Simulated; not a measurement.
YC2:

```
Y C
1.0
    -1.83855    1.83855    3.09410
     1.83855   -1.83855    3.09410
     1.83855    1.83855   -3.09410
Y C
1 2
Direct
  0.00000 0.00000 0.00000
  0.60490 0.60490 0.00000
  0.39510 0.39510 0.00000
```

Base run:

- Program: an electronic-structure code
- Functional: r2SCAN
- Potentials or basis: built-in PAW
- Cutoff: 500 eV (not typed: the program's choice for these potentials)
- k mesh: 10 × 10 × 10
- Occupations: fermi-dirac, width 0.05 eV
- Spin: no spin polarisation

Its results: band gap on the k mesh none (metal or under the smearing width); pressure -0.6 GPa; largest force 0.349 eV/Å.

The run is repeated on the same cell with these changes: hubbard terms from none to Y d U = 2 eV; hubbard projectors from none to ortho-atomic (the default). What comes out?

Band gap on the k mesh none (metal or under the smearing width); pressure 1.6 GPa; largest force 0.203 eV/Å.

Caveats: the PAW data sets come from PBE, with cores solved anew for the run's functional, which leaves a small shift of forces and pressure; U without spin polarisation on a metal has little footing (some runs); the U is typed as a test and isn't derived for this compound (some runs).

Wall-clock times with 3 atoms in the input: r2SCAN band structure, 7.5 s; r2SCAN+U band structure, 7.6 s. They ran on 2 threads of Arm Neoverse V2. The times give a sense of scale, and aren't a controlled comparison. The hosts were shared with other jobs. The program was a development build.
